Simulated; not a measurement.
This script makes an equation of state with a fit of Cs2Se, space group Cmcm with the program, Python API.

`run_eos.py`:
```python
"""Equation of state of Cs2Se."""

import dft as az
from ase.eos import EquationOfState
from ase.units import GPa
import numpy as np

VECTORS = np.array([
    [2.717629, -6.032555, 0.0],
    [2.717629, 6.032555, 0.0],
    [0.0, 0.0, 8.472814],
])
SITES = [
    ("Cs", [0.5, 0.5, 0.0]),
    ("Cs", [0.5, 0.5, 0.5]),
    ("Cs", [0.806862, 0.193138, 0.75]),
    ("Cs", [0.193138, 0.806862, 0.25]),
    ("Se", [0.121812, 0.878188, 0.75]),
    ("Se", [0.878188, 0.121812, 0.25]),
]


def make_crystal(cell):
    crystal = az.Crystal(lattice=az.Lattice.of(cell))
    for symbol, position in SITES:
        crystal = crystal.atom(symbol, position)
    return crystal


def main() -> None:
    # scale the volume, keep shape and fractions
    volumes, energies, pressures = [], [], []
    for scale in np.linspace(0.9, 1.1, 9):
        cell = VECTORS * scale ** (1 / 3)
        job = (
            make_crystal(cell).calculation()
            .functional(az.Functional.PBESOL)
            .basis(450)
            .occupations("fixed")
            .kpoints(4, 4, 4)
            .stress()
        )
        summary = job.run().report
        volumes.append(abs(np.linalg.det(cell)) / len(SITES))
        energies.append(summary["free_energy_ev"] / len(SITES))
        pressures.append(np.trace(summary["stress_gpa"]) / 3)
        print(f"V = {volumes[-1]:8.4f} A^3/atom  F = {energies[-1]:.5f} eV/atom  P = {pressures[-1]:8.3f} GPa")

    eos = EquationOfState(volumes, energies, eos="sj")
    v0, e0, bulk = eos.fit()
    print(f"V0 = {v0:.4f} A^3/atom, E0 = {e0:.5f} eV/atom, B = {bulk / GPa:.1f} GPa")


if __name__ == "__main__":
    main()
```

From its runs, with one value withheld:

| V (Å³/atom) | F less the lowest row shown (meV/atom) |
| --- | --- |
| 41.672 | 0.61 |
| 42.829 | 0.00 |
| 43.987 | 2.35 |
| 45.144 | 7.22 |
| 46.302 | 14.26 |
| 47.459 | 23.14 |
| 48.617 | 33.60 |
| 49.774 | 45.40 |
| 50.932 | ? |

What is the missing energy at 50.932 Å³ an atom?

A third-order Birch-Murnaghan fit, E = E0 + (9 V0 B0 / 16) [(t - 1)³ B' + (t - 1)² (6 - 4t)] with t = (V0/V)^(2/3), through the 8 rows shown gives V0 = 42.467 Å³, B0 = 15.7 GPa, B' = 4.76 and E0 = -0.15 meV. At V = 50.932 Å³, t = 0.88588, and the fit extrapolates to 58.34 meV. The run gave 58.34 meV, a miss of 0.00 meV.

Reading the output:
- Shape and fractional positions are held along the curve, so the bulk modulus is an upper value where they are free to relax.
- Pressure is positive in compression.
- This cell is a computed structure, which may not be the phase found in nature.
- Wall time of the script: 2.2 min on 1 thread of Arm Neoverse V1, on a shared host, peak memory 0.68 GiB.
